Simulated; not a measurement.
The system is BaP2Rh2.

```
CELL_PARAMETERS angstrom
-1.97503 1.97503 6.39543
1.97503 -1.97503 6.39543
1.97503 1.97503 -6.39543
ATOMIC_POSITIONS crystal
Ba 0.00000 0.00000 0.00000
Rh 0.25000 0.75000 0.50000
Rh 0.75000 0.25000 0.50000
P 0.34907 0.34907 0.00000
P 0.65093 0.65093 0.00000
```

The cell is a database's computed one.

* Program: an electronic-structure code
* Task: relaxation of cell and atoms
* Functional: PBEsol
* Dispersion: D3(BJ)
* Potentials or basis: built-in PAW
* Cutoff: 420 eV (not typed: the program's choice for these potentials)
* k mesh: 9 × 9 × 9
* Occupations: fermi-dirac, width 0.05 eV
* Spin: no spin polarisation

At the start: volume 19.96 Å³/atom.

Question: How do energy, volume and symmetry change on relaxing?

Answer: It ends after 7 steps and the volume is 18.41 Å³/atom (-7.8 %); space group I4/mmm (No. 139, to 0.05 Å).

The path:
```csv
step,energy change (eV),largest force (eV/Å),volume (Å³)
1,0.0000,0.1011,99.79
2,-0.1480,0.4432,89.35
3,-0.1846,0.0158,92.55
4,-0.1857,0.0011,92.08
5,-0.1838,0.0004,92.08
6,-0.1838,0.0003,92.04
7,-0.1838,0.0003,92.04
```

Final structure:
```xyz
5
Lattice="-1.9340 1.9340 6.1516 1.9340 -1.9340 6.1516 1.9340 1.9340 -6.1516" Properties=species:S:1:pos:R:3 pbc="T T T"
Ba    0.0000    0.0000    0.0000
Rh    1.9340    0.0000    3.0758
Rh    0.0000    1.9340    3.0758
P     0.0000    0.0000    4.3641
P     0.0000    0.0000    7.9391
```

Caveat: the plane-wave basis is chosen anew once the cell has moved, so the energies of steps on either side of that aren't comparable; the PAW data sets come from PBE, with cores solved anew for the run's functional, which leaves a small shift of forces and pressure.

The PBEsol+D3(BJ) cell relaxation behind this (5 atoms in its input) took 29 s on 2 threads of Intel Xeon Platinum 8488C (Sapphire Rapids), with a peak memory of 0.66 GiB. Launch command: `dft run input.yaml --threads 2 --pin off --max-ram 5632MiB --backend cpu --events-out ev --progress --plain --runs-dir out`. The host was shared with other jobs. The program was a development build.
